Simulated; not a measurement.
# Trial inputs on Al

The reference input for the program (plane-wave DFT with PAW):

```yaml
crystal:
  lattice:
    - [0.0, 2.0194648466, 2.0194648466]
    - [2.0194648466, 0.0, 2.0194648466]
    - [2.0194648466, 2.0194648466, 0.0]
  atoms:
    - { symbol: Al, position: [0.0, 0.0, 0.0] }
basis:
  ecutwfc: 420
kpoints:
  mp_grid: { grid: [10, 10, 10] }
hamiltonian:
  xc: pbe
scf:
  occupations: { method: gaussian, width: 0.1 }
output:
  forces: true
  stress: true
  eigenvalues: true
```

Command:

```bash
dft run input.yaml --threads 1 --pin off --max-ram 1331MiB --backend cpu --events-out ev --progress --plain --runs-dir out
```

The run converges in 6 SCF iterations on 47 irreducible k-points: pressure -0.02 GPa, no gap.

Settings here are deliberately varied, not converged. Each trial's input is given as a difference from the reference's; energies are extrapolated to zero smearing where there is one, and pressure is positive in compression. Charged cells sit in a uniform background, and their pressures hang on that convention.

Problem. Trial 1:

```diff
 basis:
-  ecutwfc: 420
+  ecutwfc: 500
 hamiltonian:
-  xc: pbe
+  xc: r2scan
```

What does the program give?

Solution. The run converges in 6 SCF iterations on 47 irreducible k-points: pressure -3.46 GPa, no gap.

Problem. Trial 2:

```diff
 basis:
-  ecutwfc: 420
+  ecutwfc: 0
 kpoints:
-  mp_grid: { grid: [10, 10, 10] }
+  mp_grid: { grid: [2, 2, 2] }
+  band_path: { path: [VBM, CBM], npoints: 5 }
 hamiltonian:
-  xc: pbe
+  xc: pbesol
 scf:
-  occupations: { method: gaussian, width: 0.1 }
+  occupations: { method: tetrahedron_uncorrected }
+  n_extra_bands: 0
+  mixing: { preconditioner: ldos }
+  convergence: { dr2_threshold: "1e-7 eV" }
+  max_iter: 56
```

What happens?

Solution. The program refuses the input:

```text
Error: inconsistent input (scf.mixing.preconditioner, scf.occupations.method): ldos needs the smeared local DOS at the Fermi level to build its model. With no smearing kernel (method: fixed, a smearing width below the step floor, tetrahedron integration, or explicit occupations) the LDOS field is never tabulated …
```

Next try, with these keys changed back:

```diff
 scf:
-  mixing: { preconditioner: ldos }
```

The program refuses the input:

```text
Error: invalid value for `basis.ecutwfc`: must be finite and > 0; got 0 eV
```

Next try, with these keys changed back:

```diff
 basis:
-  ecutwfc: 0
+  ecutwfc: 420
```

The program refuses the input:

```text
Error: inconsistent input (scf.n_extra_bands, scf.occupations.method): n_bands = 2 leaves no empty band above the 2 bands per channel that the deck's 3 electrons occupy, and the occupations search for the Fermi level (a smearing at a finite width, or tetrahedra): a level found among occupied bands alone can fill a metal as an insulator …
```

Next try, with these keys changed back:

```diff
 scf:
-  n_extra_bands: 0
```

The run converges in 6 SCF iterations on 3 irreducible k-points: pressure 4.26 GPa, no gap. It warns that the printed bands weren't solved further after the SCF; that the SCF threshold is loose for the stress.

Problem. Trial 3:

```diff
 kpoints:
-  mp_grid: { grid: [10, 10, 10] }
+  mp_grid: { grid: [1, 3, 3], shift: [0.5, 0.5, 0.5] }
 scf:
-  occupations: { method: gaussian, width: 0.1 }
+  occupations: { method: fermi_dirac, width: "3000 K" }
+  lower_state_search: standard
```

What happens?

Solution. The run converges in 6 SCF iterations on 4 irreducible k-points: energy 1.81 eV per atom above the reference, pressure 12.20 GPa, no gap. It warns that the mesh lowers the symmetry.

Problem. Trial 4:

```diff
 crystal:
   atoms:
-    - { symbol: Al, position: [0.0, 0.0, 0.0] }
+    - { symbol: Al, position: [0.0, 0.0] }
 basis:
+  xc_grid: 3
 kpoints:
-  mp_grid: { grid: [10, 10, 10] }
+  mp_grid: { grid: [2, 4, 5] }
 hamiltonian:
-  xc: pbe
+  xc: lda
 scf:
-  occupations: { method: gaussian, width: 0.1 }
+  occupations: { method: tetrahedron }
+  max_iter: 63
```

What happens?

Solution. The program refuses the input:

```text
Error: YAML parse error: error: line 7 column 21: invalid length 2, expected an array of length 3
```

Next try, with these keys changed back:

```diff
 crystal:
   atoms:
-    - { symbol: Al, position: [0.0, 0.0] }
+    - { symbol: Al, position: [0.0, 0.0, 0.0] }
```

The run converges in 5 SCF iterations on 22 irreducible k-points: pressure -5.24 GPa, no gap. It warns that the printed bands weren't solved further after the SCF; that the mesh lowers the symmetry; that forces and stress under tetrahedra may miss the energy's slope.

Problem. Trial 5:

```diff
+total_charge: 2
-basis:
-  ecutwfc: 420
+basis: {}
 hamiltonian:
-  xc: pbe
+  xc: pw92
 scf:
+  eigensolver: { kind: davidson, full_accuracy: true }
+  max_iter: 53
```

How does this run end?

Solution. The run converges in 6 SCF iterations on 47 irreducible k-points: pressure 119 GPa (with the neutralising background of the charged cell), no gap.

Problem. Trial 6 (the one atom moved, which only shifts the crystal as a whole):

```diff
 crystal:
   atoms:
-    - { symbol: Al, position: [0.0, 0.0, 0.0] }
+    - { symbol: Al, position: [-0.0193126061, 0.0017365482, 0.0132094597] }
 basis:
-  ecutwfc: 420
+  ecutwfc: 150
 kpoints:
-  mp_grid: { grid: [10, 10, 10] }
+  mp_grid: { grid: [4, 4, 4] }
 scf:
+  convergence: { dr2_threshold: "1e-5 eV" }
```

How does this run end?

Solution. The run converges in 6 SCF iterations on 8 irreducible k-points: energy 841 meV per atom above the reference, pressure 7.98 GPa (unreliable at so low a cutoff), no gap. It warns that the cutoff lies under the recommended one, 420 eV for these potentials; that the SCF threshold is loose for the forces; that the SCF threshold is loose for the stress.